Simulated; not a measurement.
## Hf3N4 (R-3m), work and stress of cleavage

The calculation used DFT PBEsol, scalar-relativistic, plane waves, PAW. Settings: plane waves to 420 eV, k-mesh 9×9×2 (Γ-centred), Gaussian smearing 0.05 eV. Spin–orbit coupling is left out, which can shift energies with elements as heavy as these. No spin polarisation. Energies are free energies at this smearing, counted from the undisturbed cell; pressure is positive in compression.

Zero of the scan (relaxed at this level; it needn't be the usual structure):

```
CELL_PARAMETERS angstrom
-3.38455 0.00000 0.00000
-1.69227 -2.93110 0.00000
-1.69227 -0.97703 16.63105
ATOMIC_POSITIONS crystal
Hf 0.38886 0.38886 0.58342
Hf 0.88886 0.88886 0.08342
Hf 0.11114 0.11114 0.41658
Hf 0.61114 0.61114 0.91658
Hf 0.00000 0.00000 0.75000
Hf 0.50000 0.50000 0.25000
N 0.18916 0.18916 0.18251
N 0.68916 0.68916 0.68251
N 0.06619 0.06619 0.55143
N 0.56619 0.56619 0.05143
N 0.43381 0.43381 0.44857
N 0.93381 0.93381 0.94857
N 0.31084 0.31084 0.81749
N 0.81084 0.81084 0.31749
```

The cut lies on the cell's a–b face, a (0 0 1) plane (indices in the standard cell, whose axes needn't be the Cartesian ones shown) of area 9.92 Å², between layers 1.71 Å apart. Vector c is lengthened by d along the normal with the atoms' Cartesian places fixed: one unrelaxed cut a cell. The traction is positive where the two halves pull on each other.

| d (Å) | energy (J/m²) | traction (GPa) |
| --- | --- | --- |
| -0.30 | 1.37 | -117.9 |
| -0.15 | 0.26 | -39.0 |
| 0.00 | 0.00 | 0.0 |
| 0.25 | 0.34 | 20.7 |
| 0.50 | 0.85 | 19.1 |
| 0.75 | 1.26 | 13.3 |
| 1.00 | 1.53 | 8.7 |
| 1.50 | 1.82 | 3.7 |
| 2.00 | 1.95 | 1.5 |
| 3.00 | 2.02 | 0.2 |
| 4.50 | 2.03 | 0.0 |
| 6.00 | 2.03 | 0.0 |

Question: What are the work of separation and the cleavage stress, and do they fit the universal binding curve?

Answer: The energy levels off near W ≈ 2.03 J/m² (the traction is down to 0.0 GPa), the energy of the two unrelaxed faces, 1.01 J/m² each on average. The largest sampled traction is 20.7 GPa at d = 0.25 Å, and a parabola through it and its two neighbours peaks at σ_max ≈ 22.7 GPa, d ≈ 0.36 Å. The curve E = W[1 − (1 + d/ℓ)exp(−d/ℓ)] peaks in traction at d = ℓ with σ_max = W/(eℓ); with 1 J/m² per Å = 10 GPa this W and σ_max give ℓ = 0.33 Å. A parabola through that curve at the same three d peaks at 0.36 Å, against 0.36 Å here, a fair fit. Real crystals break at far lower stress, because cracks concentrate it, and on the plane of lowest W, which needn't be this one.

The cut is rigid; relaxing the faces lowers these energies and usually the stresses.

Cost: 12 runs of about 25 core-minutes in all, on Intel Xeon Processor @ 2.50GHz (Skylake/Cascade Lake) (shared hosts).